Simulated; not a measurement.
TiS2:

```
Ti S
1.0
     3.41200    0.00000    0.00000
    -1.70600    2.95488    0.00000
     0.00000    0.00000    5.69500
Ti S
1 2
Direct
  0.00000 0.00000 0.00000
  0.66667 0.33333 0.75000
  0.33333 0.66667 0.25000
```

```yaml
Program: an electronic-structure code
Task: relaxation of cell and atoms
Functional: revPBE
Potentials_or_basis: built-in PAW
Cutoff: "420 eV (not typed: the program's choice for these potentials)"
k_mesh: 9 × 9 × 5
Occupations: fermi-dirac, width 0.05 eV
Spin: no spin polarisation
```

At the start: volume 19.14 Å³/atom.

Task: How do energy, volume and symmetry change on relaxing?

Result: It ends after 18 steps and the volume is 27.38 Å³/atom (+43.1 %); space group P-3m1 (No. 164, to 0.05 Å).

The path:
```csv
step,energy change (eV),largest force (eV/Å),volume (Å³)
1,0.0000,0.0860,57.42
2,-0.0563,0.2076,62.27
3,-0.0882,0.0469,64.83
4,-0.1026,0.0338,67.23
5,-0.1038,0.0098,69.00
6,-0.1041,0.0023,68.36
7,-0.1152,0.0025,68.36
8,-0.1229,0.0300,70.37
9,-0.1298,0.0272,73.14
10,-0.1324,0.0033,75.49
11,-0.1324,0.0210,76.44
12,-0.1325,0.0010,76.29
13,-0.1351,0.0013,76.29
14,-0.1363,0.0016,77.66
15,-0.1376,0.0311,80.51
16,-0.1378,0.0203,82.23
17,-0.1378,0.0069,82.15
18,-0.1385,0.0070,82.15
```

Final structure:
```
CELL_PARAMETERS angstrom
3.44593 0.00000 0.00000
-1.72297 2.98426 0.00000
0.00000 0.00000 7.98847
ATOMIC_POSITIONS crystal
Ti 0.00000 0.00000 0.00000
S 0.66667 0.33333 0.82233
S 0.33333 0.66667 0.17767
```

Caveat: the volume moved by over 15 %; the plane-wave basis is chosen anew once the cell has moved, so the energies of steps on either side of that aren't comparable; this functional lacks dispersion, which binds the layers, so the pressure and a relaxed spacing across them are unreliable, and here the layers came unbound; the volume moved by +43 % from the deposited cell, more than functionals usually miss; the PAW data sets come from PBE, with cores solved anew for the run's functional, which leaves a small shift of forces and pressure.

Cost: the revPBE cell relaxation behind this (3 atoms in its input) took 9.2 s of wall time on 2 threads of AMD EPYC 9R45 (Zen 5), with a peak memory of 0.46 GiB. Launch command: `dft run input.yaml --threads 2 --pin off --max-ram 5632MiB --backend cpu --events-out ev --progress --plain --runs-dir out`. The host was shared, so the time is rough. The program was a development build.
